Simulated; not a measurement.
Level of theory: DFT PBE, scalar-relativistic, plane waves, PAW. Settings: cutoff 420 eV, Γ-centred meshes spaced at most about 0.3 Å⁻¹ (2π included), Gaussian smearing. No spin polarisation.

These are static total energies at zero pressure.

Two forms of SiC were relaxed alike.

1. Space group P6_3mc (No. 186), hexagonal, a = 3.095 Å, c = 15.188 Å. Around Si on its first site lie 4 C at 1.89–1.90 Å; Si on its second site has 4 C at 1.90 Å; around Si on its third site lie 4 C at 1.89–1.90 Å; C on its first site has 4 Si at 1.89–1.90 Å; C on its second site is surrounded by 4 Si at 1.90 Å; 1 more site not described.

2. Space group F-43m (No. 216), cubic, a = 4.380 Å. Si is surrounded by 4 C at 1.90 Å; around C lie 4 Si at 1.90 Å.

Question: Which would you expect to be lower, and how large is the difference?

Answer: They are level within the accuracy (under 1 meV/atom apart). Cell 1 has space group P6_3mc (No. 186), 10.5 Å³/atom and a gap of 2.03 eV on its mesh; cell 2 has the zinc blende type, space group F-43m (No. 216), 10.5 Å³/atom and a gap of 1.37 eV. Origin: cell 1 and cell 2, each reached from a cell as deposited in COD, among other starts. Shaken at random and relaxed again, cell 2 came back. Checks on cell 1: no imaginary mode at Γ (other wave vectors untested). Checks on cell 2: no imaginary mode at Γ (other wave vectors untested).

Kohn–Sham gaps at this level usually fall short of measured ones.
